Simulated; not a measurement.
ThIr5:

```xyz
6
Lattice="5.3150 0.0000 0.0000 -2.6575 4.6029 0.0000 0.0000 0.0000 4.2880" Properties=species:S:1:pos:R:3 pbc="T T T"
Th    0.0000    0.0000    0.0000
Ir   -1.3288    2.3015    2.1440
Ir    1.3288    2.3015    2.1440
Ir    2.6575    0.0000    2.1440
Ir    2.6575    1.5343    0.0000
Ir    0.0000    3.0686    0.0000
```

Program: an electronic-structure code. Alike in all runs: potentials or basis built-in PAW; cell as given. Hardware: 2 threads of Arm Neoverse V1 (shared host).

Problem. Order these runs on this cell by their wall time, lowest first.
A. task atomic charges; level B3LYP5; spin off; k mesh 4 × 4 × 4; cutoff (eV) 420; smearing fermi-dirac 0.01 eV; mesh quality coarse
B. task electron localisation function; level LDA; spin off; k mesh 6 × 6 × 6; cutoff (eV) 420; smearing gaussian 0.01 eV; mesh quality not flagged
C. task density of states; level r2SCAN; spin SOC, no magnetisation; k mesh 6 × 6 × 6; cutoff (eV) 500; smearing fermi-dirac 0.05 eV; mesh quality not flagged

Solution. B (6.8 s), A (110 s), C (230 s).

Caveats: some runs use coarse meshes; the magnetic or orbital state may not be the lowest (some runs); spin-orbit coupling is left out, which moves the levels of the heavy elements (some runs).

Runs at the PBE level aren't shown here.
